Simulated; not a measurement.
Before relaxation, (010) slab as cut from the bulk (ZrSi2, Cmcm (No. 63), (0 1 0) face):

```yaml
crystal:
  lattice:
    - [3.67907, 0.00000, 0.00000]
    - [0.00000, 3.70518, 0.00000]
    - [0.00000, 0.00000, 25.50936]
  atoms:
    - { symbol: Zr, position: [0.75000, 0.50000, 0.29401] }
    - { symbol: Si, position: [0.25000, 0.00000, 0.32429] }
    - { symbol: Si, position: [0.75000, 0.00000, 0.38586] }
    - { symbol: Zr, position: [0.25000, 0.50000, 0.41614] }
    - { symbol: Si, position: [0.25000, 0.00000, 0.49982] }
    - { symbol: Si, position: [0.75000, 0.50000, 0.50018] }
    - { symbol: Zr, position: [0.75000, 0.00000, 0.58386] }
    - { symbol: Si, position: [0.25000, 0.50000, 0.61414] }
    - { symbol: Si, position: [0.75000, 0.50000, 0.67571] }
    - { symbol: Zr, position: [0.25000, 0.00000, 0.70599] }
```

Level of theory: DFT PBE, scalar-relativistic, plane waves, PAW. Settings: cutoff 420 eV, Γ-centred mesh 9×9×1 on the computed 10-atom cell, Gaussian smearing of 0.10 eV; no spin polarisation. The cell repeats along c with a dipole correction in the vacuum.

All atoms are free. The cell is fixed. Force threshold 0.02 eV/Å.

```json
{"step": "1", "E − E_final (eV)": "0.450", "largest force (eV/Å)": "1.371"}
{"step": "2", "E − E_final (eV)": "0.058", "largest force (eV/Å)": "0.396"}
{"step": "3", "E − E_final (eV)": "0.023", "largest force (eV/Å)": "0.213"}
{"step": "4", "E − E_final (eV)": "0.010", "largest force (eV/Å)": "0.099"}
{"step": "5", "E − E_final (eV)": "0.003", "largest force (eV/Å)": "0.049"}
{"step": "6", "E − E_final (eV)": "0.000", "largest force (eV/Å)": "0.010"}
{"step": "7", "E − E_final (eV)": "0.000", "largest force (eV/Å)": "0.010"}
```

Problem. What is the final structure?

Solution.
```yaml
crystal:
  lattice:
    - [3.67907, 0.00000, 0.00000]
    - [0.00000, 3.70518, 0.00000]
    - [0.00000, 0.00000, 25.50936]
  atoms:
    - { symbol: Zr, position: [0.75000, 0.50000, 0.30179] }
    - { symbol: Si, position: [0.25000, 0.00000, 0.31385] }
    - { symbol: Si, position: [0.75000, 0.00000, 0.38267] }
    - { symbol: Zr, position: [0.25000, 0.50000, 0.41602] }
    - { symbol: Si, position: [0.25000, 0.00000, 0.50063] }
    - { symbol: Si, position: [0.75000, 0.50000, 0.49937] }
    - { symbol: Zr, position: [0.75000, 0.00000, 0.58398] }
    - { symbol: Si, position: [0.25000, 0.50000, 0.61733] }
    - { symbol: Si, position: [0.75000, 0.50000, 0.68615] }
    - { symbol: Zr, position: [0.25000, 0.00000, 0.69821] }
```

Cost: 1 run of about 9.9 core-minutes, on Intel Xeon Processor @ 2.50GHz (Skylake/Cascade Lake) (shared hosts).